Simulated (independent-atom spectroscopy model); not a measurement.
## EuZnGe: electron backscattering and penetration

Material: EuZnGe, density 7.007 g/cm³ (from a DFT-relaxed cell). Monte Carlo simulation with 6000 electron tracks, free-atom Dirac elastic cross sections and the Joy-Luo stopping power; no straggling, secondaries or channelling.

Beam tilt 30° from the normal.

```csv
beam (keV),backscatter coefficient,mean exit energy / beam energy,depth holding 99 % of tracks (nm),median deposition depth (nm),radius holding 90 % of exits (nm)
5,0.40,0.73,150,43,81
20,0.44,0.74,1300,370,750
25,0.43,0.75,1900,550,1100
```

Run: 1.7 s of CPU time on 1 thread of Intel(R) Xeon(R) Processor @ 2.60GHz (shared host), peak memory 0.87 GiB.
